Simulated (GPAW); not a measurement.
HfPbO3:

```
CELL_PARAMETERS angstrom
4.15548 0.00000 0.00000
0.00000 4.15548 0.00000
0.00000 0.00000 4.15548
ATOMIC_POSITIONS crystal
Pb 0.00000 0.00000 0.00000
Hf 0.50000 0.50000 0.50000
O 0.50000 0.50000 0.00000
O 0.50000 0.00000 0.50000
O 0.00000 0.50000 0.50000
```

The cell comes from a database or a generator and needn't be the stable form of this composition.

Program: GPAW 26.7.0. Alike in all runs: no spin polarisation; cell as given. Hardware: 1 thread of Arm Neoverse V2, on a shared host.

Task: Order these runs on this cell by their wall time, lowest first.
A. task dielectric tensor; level LDA; potentials or basis the program's PAW data sets (release 1.2.1) made for this functional, pw; k mesh 5 × 5 × 5; cutoff (eV) 600; smearing fermi-dirac 0.001 eV; response ecut 80 eV; response k mesh 16 × 16 × 16; response bands 62
B. task band structure; level r2SCAN; potentials or basis GPAW PAW data sets (gpaw-data 1.2.1), pw; k mesh 5 × 5 × 5; cutoff (eV) 800; smearing fermi-dirac 0.05 eV; band path GXMGRX,MR; band points 80
C. task band structure; level PBEsol+U; potentials or basis PAW data sets generated in the run's folder for this functional, pw; U Hf d U = 6 eV; k mesh 7 × 7 × 7; cutoff (eV) 800; smearing fermi-dirac 0.05 eV; band path GXMGRX,MR; band points 100

Result: C (210 s), B (440 s), A (960 s).

Caveats: the long-wavelength limit can be off by several per cent where d states take part (some runs).

Not every run made on this cell is shown here.
